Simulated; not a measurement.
# PIr2: the effect of functional

PIr2:

```
Ir P
1.0
     0.00000    2.76750    2.76750
     2.76750    0.00000    2.76750
     2.76750    2.76750    0.00000
Ir P
2 1
Direct
  0.75000 0.75000 0.75000
  0.25000 0.25000 0.25000
  0.00000 0.00000 0.00000
```

Alike in all runs:

```yaml
Program: an electronic-structure code
Task: band structure
Potentials_or_basis: all-electron LAPW, scalar-relativistic
Basis_error_allowed: 0.002 eV/atom
k_mesh: 8 × 8 × 8
Occupations: fermi-dirac, width 0.05 eV
Spin: no spin polarisation
```

| functional | cutoff | pressure (GPa) |
| --- | --- | --- |
| PBEsol | 263 eV (chosen from the basis error) | -0.2 |
| LDA | 264 eV (chosen from the basis error) | -4.8 |
| r2SCAN | 263 eV (chosen from the basis error) | ? |

Task: What does the run with functional r2SCAN give?

Result: Pressure 2.2 GPa.

Timing: 3 timed runs behind this (inputs of 3 atoms) needed 6.8 to 7.6 s of wall time each, on 2 threads of AMD EPYC 9R45 (Zen 5). The hosts were shared, and the program was a development build.
